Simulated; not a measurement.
Write the native input for the program that does the following.

```
Task                : single point
Functional          : PBE
Potentials or basis : built-in PAW
Cutoff              : 420 eV (not typed: the program's choice for these potentials)
k mesh              : 8 × 8 × 8
Occupations         : fermi-dirac, width 0.05 eV
Spin                : collinear spin, random start
Starting moments    : [0.0, 3.63] μB
```

MnAu:

```
Au Mn
1.0
     3.20776    0.00000    0.00000
     0.00000    3.20776    0.00000
     0.00000    0.00000    3.20776
Au Mn
1 1
Cartesian
  0.0000 0.0000 0.0000
  1.6039 1.6039 1.6039
```

The cell comes from a database or a generator and needn't be the stable form of this composition.

These files were run (other wordings do the same):

input.yaml

```yaml
crystal:
  lattice:
    - [3.20775807, 0.0, 0.0]
    - [0.0, 3.20775807, 0.0]
    - [0.0, 0.0, 3.20775807]
  atoms:
    - { symbol: Au, position: [0.0, 0.0, 0.0] }
    - { symbol: Mn, position: [0.5, 0.5, 0.5], spin: 3.63 }
hamiltonian:
  xc: pbe
  pseudopotentials: { kind: paw }
magnetization:
  spin_polarized: true
kpoints:
  mp_grid: { grid: [8, 8, 8] }
scf:
  occupations: { method: fermi_dirac, width: 0.05 }
output:
  forces: true
  stress: true
  eigenvalues: true
  write_density: true
  write_potential: true
  elf: true
  volumetric_format: npy
```

Potentials or basis: built-in PAW.

Launch:

```console
$ dft run input.yaml --threads 2 --pin off --max-ram 5632MiB --backend cpu --events-out ev --progress --plain --runs-dir out
```

Results of the run:

```json
{
 "Pressure": "0.6 GPa",
 "Band gap on the k mesh": "none (metal or under the smearing width)",
 "Net moment": "4.06 μB per cell",
 "Absolute moment": "4.23 μB per cell",
 "Site moments": "Au +0.08; Mn +3.90 μB"
}
```

Wall time 5.6 s on 2 threads of Arm Neoverse N1, on a shared host, peak memory 0.33 GiB.
